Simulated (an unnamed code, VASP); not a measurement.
## AlCo3: VASP beside the unnamed code

Contents of INCAR:

```
  ALGO = Normal
  EDIFF = 1E-7
  ENCUT = 520
  GGA = PS
  ISIF = 2
  ISMEAR = -1
  ISPIN = 2
  LASPH = True
  LCHARG = False
  LMAXMIX = 4
  LORBIT = 11
  LREAL = False
  LWAVE = False
  MAGMOM = 2 2 2 0
  NBANDS = 27
  NELM = 150
  PREC = Accurate
  SIGMA = 0.05
```

Contents of KPOINTS:

```
k-points
0
Gamma
  8 8 8
```

The input POSCAR:

```
AlCo3
1.0
    3.5749480000      0.0000000000      0.0000000000
    0.0000000000      3.5749480000      0.0000000000
    0.0000000000      0.0000000000      3.5749480000
Co Al
3 1
Direct
    0.0000000000      0.5000000000      0.5000000000
    0.5000000000      0.0000000000      0.5000000000
    0.5000000000      0.5000000000      0.0000000000
    0.0000000000      0.0000000000      0.0000000000
```

The input input.yaml:

```yaml
crystal:
  lattice:
    - [3.574948, 0.0, 0.0]
    - [0.0, 3.574948, 0.0]
    - [0.0, 0.0, 3.574948]
  atoms:
    - { symbol: Co, position: [0.0, 0.5, 0.5], spin: 2.0 }
    - { symbol: Co, position: [0.5, 0.0, 0.5], spin: 2.0 }
    - { symbol: Co, position: [0.5, 0.5, 0.0], spin: 2.0 }
    - { symbol: Al, position: [0.0, 0.0, 0.0] }
hamiltonian:
  xc: pbesol
  pseudopotentials: { kind: paw }
magnetization:
  spin_polarized: true
kpoints:
  mp_grid: { grid: [8, 8, 8] }
scf:
  occupations: { method: fermi_dirac, width: 0.05 }
output:
  forces: true
  stress: true
  eigenvalues: true
  write_density: true
  write_potential: true
  elf: true
  volumetric_format: npy
```

The cell comes from a database or a generator and needn't be the stable form of this composition.

Alike in both runs: task single point; functional PBEsol; k mesh 8 × 8 × 8; occupations fermi-dirac, width 0.05 eV; collinear spin.

```csv
,VASP,unnamed code
version,VASP 6.6.1,unnamed code
potentials or method,"VASP PAW PBE potentials, release 64 (Co, Al)",unnamed-code PAW
plane-wave cutoff (eV),520,420
valence electrons in the cell,30,54
```

|  | VASP | unnamed code | unnamed code less VASP |
| --- | --- | --- | --- |
| gap on the k mesh at the Fermi level (eV) | none | none | - |
| pressure (GPa) | -7.6 | -7.4 | +0.22 |
| net moment per atom (μB) | 0.96 | 0.96 | +0.006 |
| size of the moment on the site where the two differ most (μB) | 1.31 | 1.34 | +0.027 |

Site moments also hang on the region over which each program counts them. A gap of «none» marks a metal or a gap that the smearing closes. The two sets of potentials don't hold the same shells in valence.

Caveats: the PAW data sets were made with another functional, which shifts forces and pressure a little (VASP); the PAW data sets come from PBE, with cores solved anew for the run's functional, which leaves a small shift of forces and pressure (unnamed code).

Time and hardware:

|  | VASP | unnamed code |
| --- | --- | --- |
| wall time | not given | 7.5 s |
| run on | 1 core | 1 thread |
| processor | AMD EPYC 9R45 (Zen 5) | Intel Xeon at 2.3 GHz |
| launch command | `mpirun -np 1 vasp_std > vasp.out` | `dft run input.yaml --threads 1 --pin off --max-ram 3584MiB --backend cpu --events-out ev --progress --plain --runs-dir out` |

Each run was timed once on a shared host, so it is rough. A run may also have computed things that aren't shown. The unnamed code was a development build.
